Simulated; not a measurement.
Method: DFT PBE, scalar-relativistic, plane waves, PAW.

Settings: cutoff 420 eV, Γ-centred mesh 6×6×8 on the computed 8-atom cell, Gaussian smearing of 0.02 eV; no spin polarisation.

```
In Cl
1.0
     9.21051    0.00000    0.00000
    -4.60525    7.97653    0.00000
     0.00000    0.00000    3.37924
In Cl
2 6
Direct
  0.66667 0.33333 0.23489
  0.33333 0.66667 0.73489
  0.79959 0.25267 0.75504
  0.45309 0.20041 0.75504
  0.74733 0.54691 0.75504
  0.25267 0.79959 0.25504
  0.54691 0.74733 0.25504
  0.20041 0.45309 0.25504
```

(1) Is this geometry at equilibrium? Which atom feels the largest force?

(2) Give all forces and the stress.

The cell holds chains, and where no dispersion correction was added their binding is poorly described.

Answers

(1) It isn't. Atom 4 (Cl) feels (-2.62, -1.93, -0.44) eV/Å, 3.287 eV/Å in size, and symmetry-related atoms feel the same size.

(2)
| atom | Fx | Fy | Fz |
| --- | --- | --- | --- |
| In1 | 0.000 | 0.000 | 1.321 |
| In2 | 0.000 | 0.000 | 1.321 |
| Cl3 | 2.984 | -1.307 | -0.440 |
| Cl4 | -2.624 | -1.931 | -0.440 |
| Cl5 | -0.360 | 3.237 | -0.440 |
| Cl6 | -2.624 | 1.931 | -0.440 |
| Cl7 | 2.984 | 1.307 | -0.440 |
| Cl8 | -0.360 | -3.237 | -0.440 |
Stress (GPa, compression positive):
```
11.59  0.00  0.00
 0.00 11.59  0.00
 0.00  0.00 11.01
```

Run time: the PBE single point behind this (8 atoms in its input) took 33 s of wall time on one thread (processor not recorded). The program was a development build.
